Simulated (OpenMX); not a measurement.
## Te2Au under changes of volume

One of the cells (26.840 Å³/atom); the others are scaled copies at fixed shape and fractional positions:

```
Au Te
1.0
     3.59735   -2.20730    0.00000
     3.59735    2.20730    0.00000
    -0.00336    0.00000    5.07030
Au Te
1 2
Direct
  0.00000 0.00000 0.00000
  0.31065 0.31065 0.71167
  0.68935 0.68935 0.28833
```

* Program: OpenMX 3.8.5
* Functional: LDA
* Potentials or basis: OpenMX 2013 LDA set, Au7.0-s3p2d2f1, Te7.0-s3p2d2f1, fixed grid of 50 × 50 × 70 points
* k mesh: 7 × 7 × 5
* Occupations: fermi-dirac, width 0.05 eV
* Spin: no spin polarisation

```csv
volume (Å³/atom),energy over the lowest point (meV/atom),largest force (eV/Å)
25.230,9.24,0.863
25.767,1.54,0.662
26.303,0.00,0.521
26.840,?,?
27.377,12.75,0.297
27.914,25.76,0.201
28.451,42.58,0.175
```

Q: What does the run at 26.840 Å³/atom give?

A: Energy over the lowest point 3.95 meV/atom; largest force 0.433 eV/Å.

Worked out: A Birch-Murnaghan fit of order 3 (a polynomial in V^(-2/3)) to the other rows has its minimum at 26.17 Å³/atom with B0 = V·E''(V) = 82 GPa and B' = 5.1 at fixed shape and positions, which overstates the stiffness. It gives 3.96 meV/atom at 26.840 Å³/atom, against the run's 3.95.

Energies are extrapolated to zero smearing.

Caveats: the basis has few d functions beyond the semicore shells, which can make volumes several per cent too large; the basis of atomic orbitals isn't converged, which shifts pressures, moduli and gaps.

Run times: 7 timed runs behind this (LDA single point; inputs of 3 atoms) needed 2.5 to 3 min of wall time each (median 2.6 min), on one thread of Arm Neoverse V1. Launch command: `openmx Te2Au.dat -nt 1 > Te2Au.std`. The hosts were shared with other jobs.
